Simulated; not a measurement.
# Ca₂AsI: pressure against volume, fitted

```yaml
crystal:
  lattice:
    - [2.19850, 1.26930, 7.43000]
    - [-2.19850, 1.26930, 7.43000]
    - [0.00000, -2.53861, 7.43000]
  atoms:
    - { symbol: Ca, position: [0.23130, 0.23130, 0.23130] }
    - { symbol: Ca, position: [0.76870, 0.76870, 0.76870] }
    - { symbol: As, position: [0.50000, 0.50000, 0.50000] }
    - { symbol: I, position: [0.00000, 0.00000, 0.00000] }
```

Atoms are numbered in the order listed.

The cell is COD entry 1538039, as deposited and not checked against the literature; nothing was relaxed.

No spin–orbit coupling, which matters for the heavy atoms here.

The calculation used an electronic-structure code, DFT, PBEsol, all-electron LAPW, scalar-relativistic.

Sampling and basis: a Γ-centred 7×7×7 k mesh, Fermi–Dirac smearing of 0.03 eV, basis error target 1 meV/atom, no spin polarisation.

The cell is scaled evenly. Fractional coordinates are held (clamped ions).

```csv
V (Å³/atom),P (GPa)
29.857,0.04
30.479,-0.73
30.790,-1.08
31.101,-1.42
31.412,-1.74
31.723,-2.04
32.345,-2.60
32.967,-3.10
```

(1) Fit a third-order Birch–Murnaghan curve to the pressures.

(2) Predict the pressure at the withheld volume, 29.235 Å³/atom.

Results:

(1) P = (3B0/2)(y^(7/2) − y^(5/2))[1 + (3/4)(B0′ − 4)(y − 1)] with y = (V0/V)^(2/3) fits within 0.01 GPa for V0 = 29.888 Å³/atom, B0 = 38.8 GPa and B0′ = 4.16.

(2) There y = 1.0148, so the fit gives 0.90 GPa; the run gave 0.90 GPa.

Cost: 9 timed runs behind this (inputs of 4 atoms) took 37 to 74 s of wall time each (median 50 s), on one thread of Arm Neoverse V1 or Arm Neoverse V2. Launch command: `dft run input.yaml --threads 1 --pin off --max-ram 4096MiB --backend cpu --events-out ev --progress --plain --runs-dir out`. The hosts were shared, so the times are rough. The program was a development build.
